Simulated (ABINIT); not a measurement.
DyN:

```xyz
2
Lattice="0.0000 2.4525 2.4525 2.4525 0.0000 2.4525 2.4525 2.4525 0.0000" Properties=species:S:1:pos:R:3 pbc="T T T"
Dy    0.0000    0.0000    0.0000
N     2.4525    2.4525    2.4525
```

- Program: ABINIT 10.8.3 (patched build)
- Task: relaxation of cell and atoms
- Functional: LDA
- Potentials or basis: JTH PAW LDA v2.0
- Cutoff: 707 eV
- k mesh: 7 × 7 × 7
- Occupations: fermi-dirac, width 0.05 eV
- Spin: collinear spin, ferromagnetic start
- Starting moments: [5.0, 0.0] μB

At the start: pressure -10.1 GPa; volume 14.75 Å³/atom.

Where does the relaxation end?

Over 5 steps the energy falls by 35.1 meV/atom and the volume is 13.74 Å³/atom (-6.9 %); space group Fm-3m (No. 225, to 0.05 Å); moment 5.03 μB per cell.

Step by step:
```
step  energy change (eV)  largest force (eV/Å)  pressure (GPa)  volume (Å³)
   1              0.0000                0.0000          -10.07        29.50
   2             -0.0461                0.0000           -6.32        28.60
   3             -0.0690                0.0000            1.55        27.24
   4             -0.0701                0.0000           -0.15        27.49
   5             -0.0701                0.0000            0.00        27.47
```

Final structure:
```xyz
2
Lattice="0.0000 2.3949 2.3949 2.3949 0.0000 2.3949 2.3949 2.3949 0.0000" Properties=species:S:1:pos:R:3 pbc="T T T"
Dy    0.0000    0.0000    0.0000
N     2.3949    2.3949    2.3949
```

Caveat: the magnetic or orbital state may not be the lowest; without U or exact exchange the f levels are misplaced, which can close gaps and shift moments and volumes.
